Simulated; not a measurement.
SnPt3

The computed numbers are results of r²SCAN, scalar-relativistic (no spin polarisation) in a plane-wave PAW code at 500 eV, Γ-centred 8×8×8 mesh, 0.05 eV Gaussian smearing. The datasets are the program's generated set soft_2.

```cif
data_structure
_symmetry_space_group_name_H-M 'Pm-3m'
_symmetry_Int_Tables_number 221
_cell_length_a 4.0254
_cell_length_b 4.0254
_cell_length_c 4.0254
_cell_angle_alpha 90.000
_cell_angle_beta 90.000
_cell_angle_gamma 90.000
_cell_volume 65.23
loop_
_atom_site_label
_atom_site_type_symbol
_atom_site_symmetry_multiplicity
_atom_site_Wyckoff_symbol
_atom_site_fract_x
_atom_site_fract_y
_atom_site_fract_z
_atom_site_occupancy
Sn1 Sn 1 a 0.00000 0.00000 0.00000 1
Pt1 Pt 3 c 0.00000 0.50000 0.50000 1
```

The chain of runs began from a cell as deposited in COD, expanded in volume.

Which orbitals carry the states at the Fermi level, and how many states are there?

Within 0.1 eV of it: Pt 5d 94 % (shares among the projected shells). The Fermi level sits on a steep edge: the density of states is 1.4, 1.3 and 0.6 states/eV per cell at −0.1, 0 and +0.1 eV.

Density of states (tetrahedra, averaged over 0.5 eV; states/eV per cell of 4 atoms; energy in eV from the Fermi level):

| E (eV) | DOS |
| --- | --- |
| -5.60 | 6.4 |
| -5.10 | 5.3 |
| -4.60 | 4.7 |
| -4.10 | 6.0 |
| -3.60 | 4.3 |
| -3.10 | 3.3 |
| -2.60 | 7.4 |
| -2.10 | 7.0 |
| -1.60 | 5.1 |
| -1.10 | 3.0 |
| -0.60 | 2.2 |
| -0.10 | 1.3 |
| 0.40 | 0.7 |
| 0.90 | 2.8 |
| 1.40 | 1.8 |
| 1.90 | 1.4 |
| 2.40 | 1.2 |
| 2.90 | 0.9 |
| 3.40 | 1.3 |
| 3.90 | 1.5 |
| 4.40 | 1.1 |
| 4.90 | 1.2 |

For elements this heavy, spin–orbit coupling would shift levels and gaps; it isn't included here.

Time and hardware: the r2SCAN single point behind this (4 atoms in its input) needed 8.3 s of wall time on 4 threads of AMD EPYC 9R45 (Zen 5), with a peak memory of 0.66 GiB. Launch command: `dft run input.yaml --threads 4 --pin off --max-ram 7168MiB --backend cpu --events-out ev --progress --plain --runs-dir out`. The host was shared with other jobs. The program was a development build.
